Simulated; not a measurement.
## Calculated with an electronic-structure code: NdBi, single run

Launch command:

```bash
dft run input.yaml --threads 1 --pin off --max-ram 2560MiB --backend cpu --events-out ev --progress --plain --runs-dir out
```

Input:

```yaml
crystal:
  lattice:
    - [3.23151218, 3.23151218, 6.46302435]
    - [-3.23151218, 3.23151218, 0.0]
    - [3.23151218, 3.23151218, 0.0]
  atoms:
    - { symbol: Nd, position: [0.0, 0.0, 0.0], spin: 3.2 }
    - { symbol: Nd, position: [0.5, 0.5, 0.0], spin: -3.2 }
    - { symbol: Bi, position: [0.0, 0.5, 0.5] }
    - { symbol: Bi, position: [0.5, 0.0, 0.5] }
kpoints:
  mp_grid: { grid: [5, 5, 5], shift: [0, 0, 0] }
magnetization:
  spin_polarized: true
scf:
  occupations: { method: gaussian, width: 0.0973 }
  max_iter: 100
hamiltonian:
  pseudopotentials: { kind: paw }
  xc: r2scan
basis:
  ecutwfcs: 500
output:
  forces: true
  stress: true
  eigenvalues: true
```

Origin of the cell: a database entry, scaled a little.

Output:

```
Error: YAML parse error: error: line 22 column 3: unknown field `ecutwfcs`, expected one of ecutwfc, ecutrho_ratio, smooth_cutoff_half_width, xc_grid, low_memory, fft_grid_basis, precision, gaussian, splines
  --> <input>:22:3
   |
20 |   xc: r2scan
21 | basis:
22 |   ecutwfcs: 500
   |   ^ unknown field `ecutwfcs`, expected one of ecutwfc, ecutrho_ratio, smooth_cutoff_half_width, xc_grid, low_memory, fft_grid_basis, precision, gaussian, splines
23 | output:
24 |   forces: true
   |
```

Problem. What is wrong with this input?

Solution. It holds a misspelt key: `basis.ecutwfc` typed as ecutwfcs. The program refused the input.

Cost: the run behind this (4 atoms in its input) lasted 0.02 s of wall time on one thread of AMD EPYC 9R45 (Zen 5). The host was shared, and the program was a development build.
